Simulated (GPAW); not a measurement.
Runs of GPAW 26.7.0 on MgO. The structure is cubic, space group Fm-3m (No. 225). Conventional cell: a = 4.194 Å, b = 4.194 Å, c = 4.194 Å, α = 90.00°, β = 90.00°, γ = 90.00°. Mg (site symmetry m-3m) is surrounded by 6 O at 2.10 Å. O (site symmetry m-3m) is surrounded by 6 Mg at 2.10 Å. The cell is a database's computed one.

```csv
task,level,potentials or basis,cell,smearing,optimizer,fmax,max steps,convergence,band path,gap on the mesh (eV),pressure (GPa),relaxed volume (Å³/atom)
relaxation of cell and atoms,PBEsol,"PAW data sets generated in the run's folder for this functional, pw",relaxed,fermi-dirac 0.05 eV,BFGS,0.02 eV/Å,60,density=1e-05 forces=0.0001,-,4.60,0.0,9.40
relaxation of cell and atoms,RPBE,"the program's PAW data sets (release 1.2.1) made for this functional, pw",relaxed,fermi-dirac 0.05 eV,BFGS,0.01 eV/Å,60,density=1e-05 forces=0.0001,-,4.31,0.0,9.93
single point,PBE,"GPAW PAW data sets (gpaw-data 1.2.1), pw",as given,gaussian 0.019 eV,-,-,-,-,-,4.89,7.0,-
single point,PBE,"GPAW PAW data sets (gpaw-data 1.2.1), pw",as given,gaussian 0.013 eV,-,-,-,-,-,4.89,7.0,-
band structure,PBE,"GPAW PAW data sets (gpaw-data 1.2.1), pw",as given,fermi-dirac 0.05 eV,-,-,-,-,"GXWKGLUWLK,UX",4.89,7.0,-
single point,PBE,"GPAW PAW data sets (gpaw-data 1.2.1), pw",as given,gaussian 0.027 eV,-,-,-,-,-,4.89,7.0,-
band structure,LDA,"the program's PAW data sets (release 1.2.1) made for this functional, pw",as given,fermi-dirac 0.05 eV,-,-,-,-,"GXWKGLUWLK,UX",(a),-3.7,-
band structure,BLYP,"PAW data sets generated in the run's folder for this functional, pw",as given,fermi-dirac 0.05 eV,-,-,-,-,"GXWKGLUWLK,UX",(b),8.6,-
```

Alike in all rows: no spin polarisation; k mesh 11 × 11 × 11; cutoff (eV) 800.

Q: Estimate the missing entries.

A: (a) 4.80; (b) 5.17.

Caveats: the real-space grid changes only in steps as the cell moves (some runs).

Wall times with 2 atoms in the input: PBE single point (3 runs), 7.7 to 8 s each; LDA band structure, 13 s; BLYP band structure, 14 s; PBE band structure, 15 s; PBEsol cell relaxation, 20 s; RPBE cell relaxation, 27 s. They ran on one thread of Intel Xeon 6975P-C (Granite Rapids). Each time covers all that its run computed. The hosts were shared with other jobs, which can slow a run.
